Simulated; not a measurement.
# Calculated with an electronic-structure code: ThSi₂Pt₂, settings compared

Input:

```yaml
crystal:
  lattice:
    - [0.0, 4.218062, 0.0]
    - [4.218062, 0.0, 0.0]
    - [2.109031, 2.109031, -4.849616]
  atoms:
    - { symbol: Si, position: [0.375, 0.375, 0.25] }
    - { symbol: Si, position: [0.625, 0.625, 0.75] }
    - { symbol: Pt, position: [0.75, 0.25, 0.5] }
    - { symbol: Pt, position: [0.25, 0.75, 0.5] }
    - { symbol: Th, position: [0.0, 0.0, 0.0] }
  symmetry: { tolerance: 0.0003 }
kpoints:
  mp_grid: { grid: [5, 5, 5], shift: [0, 0, 0] }
magnetization:
  spin_polarized: false
scf:
  occupations: { method: fermi_dirac }
hamiltonian:
  pseudopotentials: { kind: paw }
  xc: r2scan
basis:
  ecutwfc: 500
output:
  forces: true
  stress: true
  eigenvalues: true
```

Run with:

```bash
dft run input.yaml --threads 1 --pin off --max-ram 2560MiB --backend cpu --events-out ev --progress --plain --runs-dir out
```

Origin of the cell: a database entry, scaled a little.

The smearing width isn't typed, so it takes its default of 0.1 eV.

Output of this run (shortened):

```
SCF iter   1: F=—  HF=-39601.524751 eV  Δρ=1.76e-2  dr2=6.08e-1  dr2_τ=1.04e-1
SCF iter   2: F=—  HF=-39601.524043 eV  Δρ=5.33e-3  dr2=5.55e-2  dr2_τ=1.52e-2
SCF iter   3: F=—  HF=-39601.524422 eV  Δρ=2.87e-3  dr2=9.81e-3  dr2_τ=2.08e-4
SCF iter   4: F=—  HF=-39601.524565 eV  Δρ=5.80e-4  dr2=3.54e-4  dr2_τ=1.40e-5
SCF iter   5: F=—  HF=-39601.524708 eV  Δρ=1.23e-4  dr2=1.54e-5  dr2_τ=1.68e-6
SCF iter   6: F=—  HF=-39601.524725 eV  Δρ=4.29e-5  dr2=2.02e-6  dr2_τ=8.21e-8
SCF iter   7: F=—  HF=-39601.524726 eV  Δρ=1.39e-5  dr2=3.34e-7  dr2_τ=1.31e-8
SCF iter   8: F=-39601.524726 eV  HF=-39601.524726 eV  Δρ=3.60e-6  dr2=1.66e-8  dr2_τ=2.47e-10
SCF 1 converged in 8 iterations: F = -39601.524726 eV  dr2 = 1.66e-8
SCF converged after 8 iterations
Free energy (F): -39601.524726 eV
Harris-Foulkes:  -39601.524726 eV  (|F-HF|=5.52e-9)
Internal energy: -39601.436311 eV  (E = F + TS)
E sigma→0 (E₀):  -39601.480519 eV
Entropy (-TS):   -0.088415 eV (-17.683 meV/atom)
Fermi energy:    17.960828 eV
--- Per-component energies (eV) ---
  E_band       = -406.409367
  E_kinetic    = 1597.201871
  E_local      = -5027.007243  (includes V_loc(G=0)·N_el)
  E_nonlocal   = 604.788705
  E_hartree    = 1993.730809
  E_xc         = -984.460044
  E_vxc        = -983.700794  (∫ρ·V_xc dr)
  E_paw        = -32073.725534  (= ΣΔE_a)
  E_vpaw       = -643.635785  (= ΣTr[D̂ρ^β])
  E_aug_tail   = 0.000313  (compensation charges beyond the density's cutoff)
  E_vtau       = 58.482811  (kinetic-family band-sum trace: ∫τ·v_τ [+ j·A + Jᵃ·Aᵃ] dr)
  E_ewald      = -5711.497133
  E_core_change = -0.468056  (= ΣΔE_core)
  E_smearing   = -0.088415  (= −TS)
  Σ components = -39601.524726   (vs F -39601.524726, Δ=0.00e0)
--- Forces (eV/Å), atoms counted from 1 ---
  atom   1  Si     0.000000     0.000000     1.012231
  atom   2  Si     0.000000     0.000000    -1.012231
  atom   3  Pt     0.000000     0.000000     0.000000
  atom   4  Pt     0.000000     0.000000     0.000000
  atom   5  Th    -0.000000     0.000000     0.000000
  max |Σ_I F_I| component: 2.22e-16 eV/Å
--- Stress (GPa, compression-positive) ---
        9.461219       0.000000       0.000000
        0.000000       9.461219       0.000000
        0.000000       0.000000       9.044942
  P = ⅓ Tr σ = 9.3225 GPa (93.225 kbar)
```

The same input was run again with these changes:

1. `scf.mixing.preconditioner` default → local_kerker; `scf.convergence.dr2_threshold` default → 1.0e-08; `basis.ecutwfc` 500 → "500 eV"
2. `hamiltonian.dispersion` default → d4
3. `scf.eigensolver.kind` default → davidson; `basis.precision` default → f64; `scf.mixing.preconditioner` default → none
4. `basis.ecutwfc` 500 → "30 meV"; `scf.max_iter` default → 60

| run | end | SCF iterations | P (GPa) | max force component (eV/Å) | moment (μB) | ΔE(σ→0) (meV/atom) |
| --- | --- | --- | --- | --- | --- | --- |
| base | converged | 8 | 9.32 | 1.012 | – | 0 |
| 1 | converged | 8 | 9.32 | 1.012 | – | 0.00 |
| 2 | converged | 8 | 7.68 | 1.017 | – | – |
| 3 | converged | 11 | 9.32 | 1.012 | – | 0.00 |
| 4 | input refused | 0 | – | – | – | – |

Energies are compared only where functional, datasets, charge and starting cell are the same.

Caveats of the base run: no moments, though an odd count or open d shells may carry them; no spin-orbit coupling, though heavy elements are present; the k mesh is coarse if the cell is a metal.

Time of the base run: 8.2 s on 1 thread of Arm Neoverse V2 (shared host), peak memory 0.58 GiB, from the program's own first density.
